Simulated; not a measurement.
This script makes an equation of state with a fit of Be3N2, space group P-3m1 with the DFT code, driven from Python.

`run_eos.py`
```python
"""Energy against volume for Be3N2, with a fit."""

import dft as az
import numpy as np
from scipy.optimize import curve_fit

vectors0 = np.array([
    [2.817778, 0.0, 0.0],
    [-1.408889, 2.440267, 0.0],
    [0.0, 0.0, 4.667022],
])
sites = [
    ("Be", (0.0, 0.0, 0.0)),
    ("Be", (2 / 3, 1 / 3, 0.649633)),
    ("Be", (1 / 3, 2 / 3, 0.350367)),
    ("N", (1 / 3, 2 / 3, 0.747058)),
    ("N", (2 / 3, 1 / 3, 0.252942)),
]


def build(cell):
    crystal = az.Crystal(lattice=az.Lattice.of(cell))
    for symbol, position in sites:
        crystal = crystal.atom(symbol, position)
    return crystal

def vinet(v, e0, v0, b0, b1):
    eta = (v / v0) ** (1 / 3)
    return e0 + 2 * b0 * v0 / (b1 - 1) ** 2 * (2 - (5 + 3 * b1 * (eta - 1) - 3 * eta) * np.exp(-1.5 * (b1 - 1) * (eta - 1)))

# uniform scaling of the cell
volumes, energies, pressures = [], [], []
for scale in np.linspace(0.9, 1.1, 9):
    cell = vectors0 * scale ** (1 / 3)
    base = (
        build(cell).calculation()
        .occupations("fixed")
        .scf(tolerance=1e-08)
        .functional(az.Functional.PBE)
        .basis(500)
        .kpoints(7, 7, 4)
        .stress()
    )
    rep = base.run(threads=1, pin="off").report
    volumes.append(abs(np.linalg.det(cell)) / len(sites))
    energies.append(rep["free_energy_ev"] / len(sites))
    pressures.append(np.trace(rep["stress_gpa"]) / 3)
    print(f"V = {volumes[-1]:8.4f} A^3/atom  F = {energies[-1]:.5f} eV/atom  P = {pressures[-1]:8.3f} GPa")

guess = (min(energies), volumes[int(np.argmin(energies))], 0.5, 4.5)
(e0, v0, b0, b1), _ = curve_fit(vinet, np.array(volumes), np.array(energies), p0=guess, maxfev=20000)
print(f"Vinet fit: V0 = {v0:.4f} A^3/atom, B0 = {160.21766 * b0:.1f} GPa, B1 = {b1:.2f}")
print("largest residual", round(1000 * float(np.abs(vinet(np.array(volumes), e0, v0, b0, b1) - energies).max()), 3), "meV/atom")
```

Its results, one of them left out:

| V (Å³/atom) | F less the lowest row shown (meV/atom) |
| --- | --- |
| 5.776 | ? |
| 5.937 | 29.55 |
| 6.097 | 12.78 |
| 6.258 | 3.19 |
| 6.418 | 0.00 |
| 6.579 | 2.49 |
| 6.739 | 10.06 |
| 6.900 | 22.13 |
| 7.060 | 38.23 |

What is the missing energy at 5.776 Å³ an atom?

A third-order Birch-Murnaghan fit, E = E0 + (9 V0 B0 / 16) [(t - 1)³ B' + (t - 1)² (6 - 4t)] with t = (V0/V)^(2/3), through the 8 rows shown gives V0 = 6.425 Å³, B0 = 226.1 GPa, B' = 3.65 and E0 = -0.01 meV. At V = 5.776 Å³, t = 1.07352, and the fit extrapolates to 54.42 meV. The run gave 54.43 meV, a miss of 0.01 meV.

Notes:
- Shape and fractional positions are held along the curve, so the bulk modulus is an upper value where they are free to relax.
- The program warned that this SCF threshold is loose for forces or stresses.
- Pressure is positive in compression.
- The structure comes from a database of computed cells and needn't be a stable or known phase.
- Cost: roughly 8 core-seconds.
